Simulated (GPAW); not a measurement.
Input of a GPAW 26.7.0 run:

The input run.py:

```python
from ase import Atoms
from ase.eos import EquationOfState
from ase.io import Trajectory
from ase.units import GPa
from gpaw import GPAW, PW, setup_paths

setup_paths.insert(0, '.')

atoms = Atoms(['Rh', 'Mn'],
              cell=[[3.044, 0.0, 0.0],
                    [0.0, 3.044, 0.0],
                    [0.0, 0.0, 3.044]],
              scaled_positions=[[0.5, 0.5, 0.5],
                                [0.0, 0.0, 0.0]],
              pbc=True)
atoms.set_initial_magnetic_moments([0.6, 4.0])

traj = Trajectory('eos.traj', 'w')
volumes, energies = [], []
for x in [0.94, 0.96, 0.98, 1.0, 1.02, 1.04, 1.06]:
    a = atoms.copy()
    a.set_cell(atoms.cell * x**(1 / 3), scale_atoms=True)
    calc = GPAW(mode=PW(600),
                xc='PBEsol',
                kpts={'size': (9, 9, 9), 'gamma': True},
                occupations={'name': 'fermi-dirac', 'width': 0.05},
                nbands=28,
                convergence={'density': 1e-05, 'energy': 1e-05},
                maxiter=150,
                txt=f'eos-{x:.2f}.txt')
    a.calc = calc
    energies.append(a.get_potential_energy(force_consistent=True))
    volumes.append(a.get_volume())
    p = -a.get_stress()[:3].mean() / GPa
    calc.write(f'eos-{x:.2f}.gpw')
    traj.write(a)
    print(f'{x:.2f} {volumes[-1]:10.4f} A^3 {energies[-1]:14.6f} eV {p:9.3f} GPa', flush=True)

v0, e0, B = EquationOfState(volumes, energies, eos='birchmurnaghan').fit()
print(f'V0 = {v0:.4f} A^3, E0 = {e0:.6f} eV, B0 = {B / GPa:.2f} GPa')
```

Potentials or basis: PAW data sets generated in the run's folder for this functional, pw.

Command:

```sh
$ gpaw-setup -f PBEsol Mn Rh
$ OMP_NUM_THREADS=1 python run.py
```

Question: What does it give for the equilibrium volume?

Answer: 13.46 Å³/atom.

Question: Predict the bulk modulus.

Answer: 207 GPa.

Question: Predict the pressure derivative of the bulk modulus.

Answer: 4.9.

Energy against volume, from the lowest point:
| volume (Å³/atom) | energy (meV/atom) |
| --- | --- |
| 13.257 | 1.72 |
| 13.539 | 0.00 |
| 13.821 | 5.70 |
| 14.103 | 17.93 |
| 14.385 | 35.85 |
| 14.667 | 58.88 |
| 14.949 | 86.43 |

Timing: the PBEsol equation of state behind this (2 atoms in its input) took 5.5 min of wall time on one thread of Arm Neoverse V1. The host was shared, so the time is rough.
